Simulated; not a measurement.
**A run on BaReH9**

```yaml
crystal:
  lattice:
    - [2.603741, -4.703585, 0.0]
    - [2.603741, 4.703585, 0.0]
    - [0.0, 0.0, 9.365673]
  atoms:
    - { symbol: Ba, position: [0.0, 0.0, 0.5] }
    - { symbol: Ba, position: [0.0, 0.0, 0.0] }
    - { symbol: Re, position: [0.315943, 0.684057, 0.75] }
    - { symbol: Re, position: [0.684057, 0.315943, 0.25] }
    - { symbol: H, position: [0.389359, 0.610641, 0.585325] }
    - { symbol: H, position: [0.610641, 0.389359, 0.414675] }
    - { symbol: H, position: [0.389359, 0.610641, 0.914675] }
    - { symbol: H, position: [0.610641, 0.389359, 0.085325] }
    - { symbol: H, position: [0.493235, 0.99324, 0.851579] }
    - { symbol: H, position: [0.99324, 0.493235, 0.148421] }
    - { symbol: H, position: [0.493235, 0.99324, 0.648421] }
    - { symbol: H, position: [0.99324, 0.493235, 0.351579] }
    - { symbol: H, position: [0.506765, 0.00676, 0.148421] }
    - { symbol: H, position: [0.00676, 0.506765, 0.851579] }
    - { symbol: H, position: [0.506765, 0.00676, 0.351579] }
    - { symbol: H, position: [0.00676, 0.506765, 0.648421] }
    - { symbol: H, position: [0.668586, 0.75871, 0.75] }
    - { symbol: H, position: [0.75871, 0.668586, 0.25] }
    - { symbol: H, position: [0.331414, 0.24129, 0.25] }
    - { symbol: H, position: [0.24129, 0.331414, 0.75] }
    - { symbol: H, position: [0.137586, 0.862414, 0.75] }
    - { symbol: H, position: [0.862414, 0.137586, 0.25] }
kpoints:
  mp_grid: { grid: [6, 6, 3], kspacing: 0.3 }
scf:
  occupations: { method: fermi_dirac, width: 0.02 }
  max_iter: 100
hamiltonian:
  xc: pbe
  pseudopotentials: { kind: paw }
output:
  forces: true
  stress: true
  populations: true
  efg:
    quadrupole_moments_barn: { Ba: 0.236, Re: 2.18, H: 0.00285783 }
    contact_densities: true
```

```sh
dft run input.yaml --threads 1 --pin off --max-ram 2560MiB --backend cpu --events-out ev --progress --plain --runs-dir out
```

Task: Does this calculation finish, and if not, why?

Result: The program refused the input. The input holds both a mesh and a spacing. The program says:

```
Error: invalid value for `kpoints.mp_grid.kspacing`: mutually exclusive with `grid` — set one or the other
```

Against a sound input the change was `kpoints.mp_grid.kspacing`: not typed → 0.3; `scf.max_iter`: not typed → 100.

With the sound settings the run converges and gives V_zz (10²¹ V/m²) Ba -5.07 (η 0.36), Re -2.82 (η 0.92), H5 1.23 (η 0.15), H9 1.16 (η 0.13), H17 1.14 (η 0.16), H21 1.33 (η 0.19); a site carries the number of its first atom in the input. Spin–orbit coupling is left out, which by the program's warning shifts gradients at and beside heavy atoms such as Re by some per cent, and by up to a factor of two.
